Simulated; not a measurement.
A plane-wave DFT run (scalar-relativistic PAW potentials unless the input names others): input and command.

```yaml
crystal:
  lattice:
    - [4.8005609177, 0.0, 0.0]
    - [0.0, 4.8005609177, 0.0]
    - [0.0, 0.0, 3.0587564218]
  atoms:
    - { symbol: Ir, position: [0.5, 0.5, 0.5] }
    - { symbol: Ir, position: [0.0, 0.0, 0.0] }
    - { symbol: O, position: [0.6968502768, 0.6968502768, 0.0] }
    - { symbol: O, position: [0.8031497232, 0.1968502768, 0.5] }
    - { symbol: O, position: [0.3031497232, 0.3031497232, 0.0] }
    - { symbol: O, position: [0.1968502768, 0.8031497232, 0.5] }
basis:
  ecutwfc: "40 Ry/bohr"
kpoints:
  mp_grid: { grid: [8, 8, 12] }
hamiltonian:
  xc: pbe
scf:
  occupations: { method: gaussian, width: 0.1 }
  max_iter: 100
output:
  forces: true
  eigenvalues: true
  stress: true
```

```bash
dft run input.yaml --threads 1 --pin off --max-ram 2560MiB --backend cpu --events-out ev --progress --plain --runs-dir out
```

**Question.** What is wrong with this input?

**Answer.** The program refuses it, because of a cutoff in the wrong unit (basis.ecutwfc: 420 → "40 Ry/bohr"). With the sound run's settings it is accepted.

Abridged log:
```
Error: YAML parse error: error: line 14 column 12: unknown unit factor `Ry/bohr`
  --> <input>:14:12
   |
12 |     - { symbol: O, position: [0.1968502768, 0.8031497232, 0.5] }
13 | basis:
14 |   ecutwfc: "40 Ry/bohr"
   |            ^ unknown unit factor `Ry/bohr`
15 | kpoints:
16 |   mp_grid: { grid: [8, 8, 12] }
   |
```